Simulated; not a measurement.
LiTaF6: where the heat goes in a short trajectory

All numbers below come from an electronic-structure code, DFT PBE, scalar-relativistic, plane waves, PAW. The runs took a 420 eV cutoff, a shifted (0.5, 0.5, 0.5 steps) 2×2×2 mesh and Fermi–Dirac smearing (0.02 eV). The mesh is coarse. Spin–orbit coupling is left out, which can shift energies with elements as heavy as these. No spin polarisation.

16 atoms start on the lattice sites below (V = 209.5 Å³, 1.00 times the source cell's; static pressure 3.61 GPa, largest force component 0.09 eV/Å) with velocities drawn for 200 K; Nosé–Hoover thermostat aiming at the same temperature, fixed cell, 40 steps of 3 fs.

```yaml
crystal:
  lattice:
    - [5.16934, 0.00000, 0.00000]
    - [0.00000, 2.98452, -4.52600]
    - [0.00000, 5.96904, 4.52600]
  atoms:
    - { symbol: Li, position: [0.00000, 0.00000, 0.50000] }
    - { symbol: Li, position: [0.50000, 0.50000, 0.00000] }
    - { symbol: Ta, position: [0.00000, 0.00000, 0.00000] }
    - { symbol: Ta, position: [0.50000, 0.50000, 0.50000] }
    - { symbol: F, position: [0.20214, 0.69150, 0.44753] }
    - { symbol: F, position: [0.70214, 0.19150, 0.94753] }
    - { symbol: F, position: [0.69221, 0.79715, 0.55318] }
    - { symbol: F, position: [0.19221, 0.29715, 0.05318] }
    - { symbol: F, position: [0.10565, 0.99929, 0.75532] }
    - { symbol: F, position: [0.60565, 0.49929, 0.25532] }
    - { symbol: F, position: [0.79786, 0.30850, 0.55247] }
    - { symbol: F, position: [0.29786, 0.80850, 0.05247] }
    - { symbol: F, position: [0.30779, 0.20285, 0.44682] }
    - { symbol: F, position: [0.80779, 0.70285, 0.94682] }
    - { symbol: F, position: [0.89435, 0.00071, 0.24468] }
    - { symbol: F, position: [0.39435, 0.50071, 0.74468] }
```

| t (fs) | T (K) | kinetic energy (meV/atom) | potential energy over the first frame (meV/atom) | P with the kinetic part (GPa) |
| --- | --- | --- | --- | --- |
| 0.0 | 200 | 24.2 | 0.0 | 3.82 |
| 6.0 | 158 | 19.1 | 5.3 | 5.59 |
| 12.0 | 107 | 13.0 | 11.6 | 6.08 |
| 18.0 | 103 | 12.5 | 12.0 | 4.90 |
| 24.0 | 102 | 12.3 | 12.2 | 2.97 |
| 30.0 | 76 | 9.2 | 15.5 | 1.61 |
| 36.0 | 62 | 7.5 | 17.4 | 1.53 |
| 42.0 | 78 | 9.5 | 15.6 | 2.62 |
| 48.0 | 102 | 12.3 | 13.0 | 4.22 |
| 54.0 | 109 | 13.2 | 12.5 | 5.40 |
| 60.0 | 106 | 12.8 | 13.4 | 5.43 |
| 66.0 | 102 | 12.4 | 14.3 | 4.21 |
| 72.0 | 98 | 11.9 | 15.3 | 2.39 |
| 78.0 | 101 | 12.2 | 15.5 | 0.94 |
| 84.0 | 127 | 15.4 | 12.9 | 0.59 |
| 90.0 | 160 | 19.4 | 9.6 | 1.53 |
| 96.0 | 161 | 19.5 | 10.3 | 3.22 |
| 102.0 | 138 | 16.7 | 13.9 | 4.54 |
| 108.0 | 143 | 17.3 | 13.9 | 4.48 |
| 114.0 | 169 | 20.4 | 11.2 | 3.08 |
| 120.0 | 156 | 18.9 | 13.3 | 1.33 |

T counts 3N − 3 degrees of freedom. Means over every step of the second half, not only the rows shown: T = 133 K, kinetic energy 16.1 meV/atom, potential energy 13.0 meV/atom, P = 2.87 GPa.

**Question.** Does the potential energy follow equipartition for harmonic vibrations?

**Answer.** In a harmonic crystal each vibration holds as much potential as kinetic energy on average, here 16.1 meV/atom. The run has 13.0, a ratio of 0.81. That is near one, as for a crystal vibrating about its sites. The time step adds a little: a Verlet scheme lowers a mode's mean kinetic energy against its potential energy by the factor 1 − (ωΔt)²/4. So short a run gives a rough mean. T is still well under the temperature that the thermostat aims for.

**Question.** Split the rise of pressure into the kinetic part and the rest. Can a thermal Grüneisen parameter be estimated?

**Answer.** The program counts the kinetic part as N k_B T/V = 0.14 GPa. The pressure lies -0.74 GPa over the static one in all, so the forces add -0.88 GPa. For a harmonic mode with ω ∝ V^(−γ) and an amplitude that scales with the cell, the forces add (2γ − 2/3)U/V, which needs no equipartition; when U equals the kinetic energy K, this and the kinetic part 2K/(3V) sum to the Mie–Grüneisen γE_th/V. With U = N × 13.0 meV, γ = 1/3 + V ΔP_forces/(2U) = -2.44, for harmonic vibrations a mean over the modes weighted by their potential energy, for uniform scaling of the cell (in a layered or otherwise anisotropic crystal this differs from γ under hydrostatic pressure). Most solids fall between 1 and 3, and tetrahedral, framework and layered ones often lower; anharmonic motion and pressure swings in a cell of 16 atoms make this value uncertain by tenths or more. The mean pressure differs by 0.7 GPa between the two halves of this window, worth 2.3 in γ, so slow motion isn't averaged out and the value is a rough guess.

Wall time of the runs with 16 atoms in the input: PBE single point, 2.4 s; PBE dynamics run, 48 s. They ran on 4 threads (processor not recorded). Launch command: `dft run input.yaml --threads 4 --pin off --max-ram 5120MiB --backend cpu --events-out ev --progress --plain --runs-dir out`. The times give a sense of scale, and aren't a controlled comparison. The program was a development build.
